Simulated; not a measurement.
Input and command of a calculation (plane waves; scalar-relativistic PAW potentials unless the input names others):

```yaml
crystal:
  lattice:
    - [3.8393645487, 0.0, 0.0]
    - [0.0, 3.8393645487, 0.0]
    - [0.0, 0.0, 4.7789541656]
  atoms:
    - { symbol: Ti, position: [0.5, 0.5, 0.5163978128] }
    - { symbol: Pb, position: [-0.0251565044, 0.0, 0.9409084859] }
    - { symbol: O, position: [0.5, 0.5, 0.1522907012] }
    - { symbol: O, position: [0.5, 0.0, 0.6274995291] }
    - { symbol: O, position: [0.0, 0.5, 0.6274995291] }
basis:
  ecutwfc: "30 meV"
kpoints:
  mp_grid: { grid: [8, 8, 6] }
hamiltonian:
  xc: pbe
scf:
  occupations: { method: gaussian, width: 0.05 }
  max_iter: 100
output:
  forces: true
  eigenvalues: true
  stress: true
```

```bash
dft run input.yaml --threads 1 --pin off --max-ram 2560MiB --backend cpu --events-out ev --progress --plain --runs-dir out
```

Task: What is wrong with this input?

Result: The program refuses it, because of a cutoff in the wrong unit (basis.ecutwfc: 420 → "30 meV"). With the sound run's settings it is accepted.

Abridged log:
```
Error: inconsistent input (basis.ecutwfc, kpoints): the smallest per-k basis holds n_pw = 0 plane waves (k-point 1, counted from 0 among those solved) but the deck needs at least 23 band(s) per channel, and no run solves more bands than the smallest per-k basis has plane waves; raise basis.ecutwfc until the smallest per-k basis, which caps the automatic band count, holds at least 23 plane waves
```